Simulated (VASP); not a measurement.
A run of VASP 6.6.1:

The input INCAR:

```
SYSTEM = WO3
  PREC = Accurate
  ENCUT = 520
  EDIFF = 1E-6
  ISMEAR = 0
  SIGMA = 0.02
  LREAL = .FALSE.
  LASPH = .TRUE.
  NELM = 100
  ALGO = Normal
  ISIF = 2
  LWAVE = .FALSE.
  LCHARG = .FALSE.
  GGA = PE
  NBANDS = 24
```

The input KPOINTS:

```
Automatic mesh
0
G
  8 8 8
  0 0 0
```

Contents of POSCAR:

```
WO3
1.0
    3.8845364438      0.0000000000      0.0000000000
    0.0000000000      3.8845364438      0.0000000000
    0.0000000000      0.0000000000      3.8845364438
W O
1 3
Direct
    0.0000000000      0.0000000000      0.0000000000
    0.0000000000      0.0000000000      0.5000000000
    0.0000000000      0.5000000000      0.0000000000
    0.5000000000      0.0000000000      0.0000000000
```

Potentials or basis: VASP PAW PBE potentials, release 64 (W_sv, O).

Launch:

```sh
$ cat potpaw_PBE.64/W_sv/POTCAR potpaw_PBE.64/O/POTCAR > POTCAR
$ mpirun -np 1 vasp_std > vasp.out
```

Hardware: 1 thread of Intel(R) Xeon(R) 6975P-C (Granite Rapids), on a shared host.

Task: How long does it take, and how much memory?

Result: It took 30 s on 1 thread of Intel(R) Xeon(R) 6975P-C (Granite Rapids) (shared host), peak memory 0.19 GiB. Counts: scf iterations 20, k points 35.
